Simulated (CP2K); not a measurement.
## Li$_{2}$Se: one setting at a time in CP2K

Simulated with CP2K 2026.2. This is a test of settings. The cell began as a measured structure and was relaxed with r2SCAN in plane waves (unnamed code). All runs are without spin polarisation.

Space group Fm-3m (No. 225), cubic; a = 5.987 Å in the conventional setting, 17.88 Å³ an atom. Li is surrounded by 4 Se at 2.59 Å; Se is surrounded by 8 Li at 2.59 Å.

The base run uses PBE in the SZV-MOLOPT-SR basis.

```
&GLOBAL
 PROJECT run
 RUN_TYPE ENERGY_FORCE
 PRINT_LEVEL LOW
&END GLOBAL
&FORCE_EVAL
 METHOD QS
 STRESS_TENSOR ANALYTICAL
 &DFT
  BASIS_SET_FILE_NAME BASIS_MOLOPT
  POTENTIAL_FILE_NAME GTH_POTENTIALS
  &QS
   EXTRAPOLATION USE_GUESS
  &END QS
  &MGRID
   CUTOFF 500
   REL_CUTOFF 50
  &END MGRID
  &XC
   &XC_FUNCTIONAL PBE
   &END XC_FUNCTIONAL
  &END XC
  &KPOINTS
   SCHEME MONKHORST-PACK 5 5 5
   SYMMETRY F
   FULL_GRID F
  &END KPOINTS
  &SCF
   ADDED_MOS 9
   EPS_SCF 1e-6
   MAX_SCF 80
   &DIAGONALIZATION
   &END DIAGONALIZATION
   &MIXING
    METHOD BROYDEN_MIXING
    ALPHA 0.3
   &END MIXING
   &SMEAR
    METHOD FERMI_DIRAC
    ELECTRONIC_TEMPERATURE [K] 232
   &END SMEAR
   &PRINT
    &ITERATION_INFO
    &END ITERATION_INFO
   &END PRINT
  &END SCF
  &PRINT
   &BAND_STRUCTURE
    FILE_NAME bands.bs
    ADDED_MOS 6
    &KPOINT_SET
     UNITS B_VECTOR
     SPECIAL_POINT 0.00000000 0.00000000 0.00000000
     NPOINTS 0
    &END KPOINT_SET
    &KPOINT_SET
     UNITS B_VECTOR
     SPECIAL_POINT 0.50000000 0.00000000 0.50000000
     NPOINTS 0
    &END KPOINT_SET
    &KPOINT_SET
     UNITS B_VECTOR
     SPECIAL_POINT 0.62500000 0.25000000 0.62500000
     NPOINTS 0
    &END KPOINT_SET
    &KPOINT_SET
     UNITS B_VECTOR
     SPECIAL_POINT 0.37500000 0.37500000 0.75000000
     NPOINTS 0
    &END KPOINT_SET
    &KPOINT_SET
     UNITS B_VECTOR
     SPECIAL_POINT 0.50000000 0.50000000 0.50000000
     NPOINTS 0
    &END KPOINT_SET
    &KPOINT_SET
     UNITS B_VECTOR
     SPECIAL_POINT 0.50000000 0.25000000 0.75000000
     NPOINTS 0
    &END KPOINT_SET
    &KPOINT_SET
     UNITS B_VECTOR
     SPECIAL_POINT 0.00000000 0.50000000 0.50000000
     NPOINTS 0
    &END KPOINT_SET
   &END BAND_STRUCTURE
  &END PRINT
 &END DFT
 &SUBSYS
  &CELL
   A 4.23339013 0.00000000 0.00000000
   B 2.11669506 3.66622339 0.00000000
   C 2.11669506 1.22207446 3.45654856
  &END CELL
  &COORD
   SCALED
   Li 0.25000000 0.25000000 0.25000000
   Li 0.75000000 0.75000000 0.75000000
   Se -0.00000000 0.00000000 0.00000000
  &END COORD
  &KIND Li
   BASIS_SET SZV-MOLOPT-SR-GTH
   POTENTIAL GTH-PBE
  &END KIND
  &KIND Se
   BASIS_SET SZV-MOLOPT-SR-GTH
   POTENTIAL GTH-PBE
  &END KIND
 &END SUBSYS
 &PRINT
  &STRESS_TENSOR
  &END STRESS_TENSOR
  &FORCES
  &END FORCES
 &END PRINT
&END FORCE_EVAL
```

Command: `cp2k.psmp -i run.inp`. It took 8.1 s on 2 threads of Arm Neoverse V1 (shared host), peak memory 0.26 GiB.

It converged with a gap of 2.78 eV and a pressure of 3.99 GPa (positive in compression). Pressures on CP2K's grid carry noise of some tenths of a GPa.

Each further run moved one setting: KPOINTS (Monkhorst-Pack mesh); ELECTRONIC_TEMPERATURE (smearing temperature in K); XC_FUNCTIONAL (functional, with the PBE potentials kept); CUTOFF (density grid cutoff in Ry); EPS_SCF (SCF threshold). Changes are from the base run, which isn't itself converged in every setting; energies of another Hamiltonian, functional, basis or charge aren't compared, and those at a high electronic temperature are mostly its entropy term. CP2K's gap is over the listed points.

```
                         setting  how it ended  gap change (eV)  energy change (meV/atom)  pressure change (GPa)  time (s)
                 KPOINTS = 3x3x3     converged            -0.06                      41.3                   0.14       7.1
     ELECTRONIC_TEMPERATURE = 50     converged             0.00                       0.0                   0.00       8.1
            XC_FUNCTIONAL = BLYP     converged             0.19                         –                   0.61       7.9
                 KPOINTS = 2x2x2     converged            -0.02                      -7.5                  -0.10       6.9
                    CUTOFF = 200     converged             0.00                     -13.1                   0.52       5.9
EPS_SCF = 1e-2 (poor on purpose)     converged            -0.02                       0.0                  -0.01         4
```

ELECTRONIC_TEMPERATURE = 50 changes nothing that matters here.

The runs are scalar-relativistic, without spin-orbit coupling.
